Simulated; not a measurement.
Input file:

```yaml
crystal:
  lattice:
    - [4.1811236737, 0.0, 0.099892555]
    - [-2.0905618368, 3.8241341118, -0.0499462775]
    - [0.1199772595, 0.0, 4.9580145073]
  atoms:
    - { symbol: Ba, position: [-0.0007113754, -0.0014227509, 0.0] }
    - { symbol: Al, position: [0.6572945128, 0.3145890156, 0.5] }
    - { symbol: Ge, position: [0.3434168627, 0.6868337353, 0.5] }
basis:
  ecutwfc: 420
kpoints:
  mp_grid: { grid: [10, 10, 8] }
hamiltonian:
  xc: pbe
scf:
  occupations: { method: gaussian, width: 0.1 }
output:
  forces: true
  stress: true
  eigenvalues: true
  populations: true
```

Command:
```bash
dft run input.yaml --threads 1 --pin off --max-ram 1331MiB --backend cpu --events-out ev --progress --plain --runs-dir out
```

Level of theory: DFT PBE, scalar-relativistic, plane waves, PAW.

Part of what the program printed, abridged (final results; tables in files aren't shown):

```
SCF 1 converged in 7 iterations: F = -10783.267350 eV  dr2 = 9.41e-8
SCF converged after 7 iterations
Free energy (F): -10783.267350 eV
Harris-Foulkes:  -10783.267350 eV  (|F-HF|=5.11e-8)
Internal energy: -10783.259440 eV  (E = F + TS)
E sigma→0 (E₀):  -10783.263395 eV
Entropy (-TS):   -0.007910 eV (-2.637 meV/atom)
Fermi energy:    8.811988 eV
--- Per-component energies (eV) ---
  E_band       = -169.959374
  E_kinetic    = 305.145101
  E_local      = -2964.291754  (includes V_loc(G=0)·N_el)
  E_nonlocal   = 486.430672
  E_hartree    = 1293.187399
  E_xc         = -284.442600
  E_vxc        = -230.701843  (∫ρ·V_xc dr)
  E_paw        = -7713.439961  (= ΣΔE_a)
  E_vpaw       = -352.928020  (= ΣTr[D̂ρ^β])
  E_aug_tail   = 0.000302  (compensation charges beyond the density's cutoff)
  E_ewald      = -1905.848598
  E_smearing   = -0.007910  (= −TS)
--- Forces (eV/Å), atoms counted from 1 ---
  atom   1  Ba     0.00000000    -0.05199175     0.00000000
  atom   2  Al     0.00000000     1.15702779     0.00000000
  atom   3  Ge     0.00000000    -1.10503684     0.00000000
--- Stress (GPa, compression-positive) ---
        5.598985       0.000000      -2.330368
        0.000000       3.230486       0.000000
       -2.330368       0.000000       4.737513
  P = ⅓ Tr σ = 4.5223 GPa (45.223 kbar)
--- Band table (eV; the first three rows and the last of 227) ---
  k-point 0: bands = ["-18.7389", "-15.2877", "-15.2825", "-15.2473", "-15.2445", "-15.2377", "-4.1662", "-3.7792", "-3.7501", "-1.1547", "7.1546", "7.6336", "8.0950", "8.4020", "9.1977", "11.4920", "11.8270", "12.6961"]
  k-point 1: bands = ["-18.7379", "-15.2877", "-15.2825", "-15.2473", "-15.2444", "-15.2378", "-4.2473", "-3.7769", "-3.7478", "-1.0029", "7.0061", "7.2111", "8.1302", "8.8791", "9.3737", "11.1104", "11.3973", "12.3135"]
  k-point 2: bands = ["-18.7355", "-15.2877", "-15.2825", "-15.2474", "-15.2443", "-15.2379", "-4.4212", "-3.7715", "-3.7424", "-0.6441", "6.1889", "7.3196", "8.2211", "9.1846", "10.0313", "10.6308", "10.9015", "11.6287"]
  k-point 226: bands = ["-18.6816", "-15.2854", "-15.2822", "-15.2478", "-15.2414", "-15.2392", "-4.4251", "-4.0360", "-4.0015", "0.4238", "3.7152", "5.5268", "7.3458", "9.0244", "10.1177", "11.3758", "12.2717", "13.5553"]
--- Löwdin populations: 3 sites ---
  site symbol q [e]
     0     Ba      8.2559
     1     Al      3.5016
     2     Ge     14.8422
  spilling = 0.014825 (of n_electrons = 27.000000)
```

The run converged.

Time and hardware: the PBE single point behind this (3 atoms in its input) took 22 s (wall time) on one thread (processor not recorded). The program was a development build.
